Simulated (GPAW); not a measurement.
Set up this calculation in GPAW 26.7.0, as an ASE script.

| Property | Result |
| --- | --- |
| Task | optical spectrum |
| Functional | GLLB-SC |
| Potentials or basis | the program's PAW data sets (release 1.2.1) made for this functional |
| Cutoff | 400 eV |
| Basis | pw |
| k mesh | 7 × 7 × 7 |
| Occupations | fermi-dirac, width 0.05 eV |
| Spin | no spin polarisation |
| Kernel | RPA |
| Eta | 0.15 eV |
| Response ecut | 60 eV |
| Scissors | 0 eV |
| Maxiter | 150 |
| Response k mesh | 21 × 21 × 21 |
| Domega0 | 0.05 eV |
| Omega2 | 10 eV |
| Response bands | 46 |
| Directions | ["x"] |
| Intraband | yes |

The structure of InRh lies in InRh.cif:

```cif
data_InRh
_cell_length_a 3.19600000
_cell_length_b 3.19600000
_cell_length_c 3.19600000
_cell_angle_alpha 90.00000000
_cell_angle_beta 90.00000000
_cell_angle_gamma 90.00000000
_space_group_name_H-M_alt 'Pm-3m'
_space_group_name_Hall '-P 4 2 3'
_space_group_IT_number 221
loop_
_space_group_symop_operation_xyz
'x,y,z'
'-x,-y,-z'
'-y,x,z'
'y,-x,-z'
'-x,-y,z'
'x,y,-z'
'y,-x,z'
'-y,x,-z'
'x,-y,-z'
'-x,y,z'
'-y,-x,-z'
'y,x,z'
'-x,y,-z'
'x,-y,z'
'y,x,-z'
'-y,-x,z'
'z,x,y'
'-z,-x,-y'
'z,-y,x'
'-z,y,-x'
'z,-x,-y'
'-z,x,y'
'z,y,-x'
'-z,-y,x'
'-z,x,-y'
'z,-x,y'
'-z,-y,-x'
'z,y,x'
'-z,-x,y'
'z,x,-y'
'-z,y,x'
'z,-y,-x'
'y,z,x'
'-y,-z,-x'
'x,z,-y'
'-x,-z,y'
'-y,z,-x'
'y,-z,x'
'-x,z,y'
'x,-z,-y'
'-y,-z,x'
'y,z,-x'
'-x,-z,-y'
'x,z,y'
'y,-z,-x'
'-y,z,x'
'x,-z,y'
'-x,z,-y'
loop_
_atom_site_label
_atom_site_type_symbol
_atom_site_symmetry_multiplicity
_atom_site_Wyckoff_symbol
_atom_site_fract_x
_atom_site_fract_y
_atom_site_fract_z
_atom_site_occupancy
In1 In 1 b 0.5000000000 0.5000000000 0.5000000000 1
Rh1 Rh 1 a 0.0000000000 0.0000000000 0.0000000000 1
```

One way to write it, as run:

run.py

```python
from ase.dft.bandgap import bandgap
from ase.io import read, write
from gpaw import GPAW, PW
from gpaw.response.df import DielectricFunction

atoms = read('InRh.cif')

calc = GPAW(mode=PW(400),
            xc='GLLBSC',
            kpts={'size': (7, 7, 7), 'gamma': True},
            occupations={'name': 'fermi-dirac', 'width': 0.05},
            nbands=25,
            convergence={'density': 1e-06},
            maxiter=150,
            txt='gpaw.txt')
atoms.calc = calc
energy = atoms.get_potential_energy()
calc.write('gs.gpw')
write('result.traj', atoms)
print('Fermi level:', round(calc.get_fermi_level(), 4), 'eV')
print(f'Gap: {bandgap(calc)[0]:.4f} eV, direct: {bandgap(calc, direct=True)[0]:.4f} eV')

dense = calc.fixed_density(kpts={'size': (21, 21, 21), 'gamma': True},
                           nbands=52, convergence={'bands': 46, 'eigenstates': 1e-7},
                           update_fermi_level=True, txt='dense.txt')
dense.write('dense.gpw', mode='all')

df = DielectricFunction('dense.gpw', frequencies={'type': 'nonlinear', 'domega0': 0.05, 'omega2': 10},
                        eta=0.15, ecut=60, nbands=46, rate='eta', txt='df.txt')
for direction in ['x']:
    df.get_dielectric_function(xc='RPA', direction=direction, filename=f'df_{direction}.csv')
```

Potentials or basis: the program's PAW data sets (release 1.2.1) made for this functional, pw.

Run with:

```console
$ OMP_NUM_THREADS=1 python run.py
```

Results of the run:

```
Band gap on the k mesh, Kohn-Sham part alone : none (metal or under the smearing width)
```

Caveat: the intraband term hangs on this k mesh; a model potential gives levels but no total energy; the long-wavelength limit can be off by several per cent where d states take part; response on these states lacks terms of the Hamiltonian; independent-particle spectra lack excitons.

It took 2.9 min on 1 thread of Arm Neoverse V2, on a shared host, peak memory 0.5 GiB.
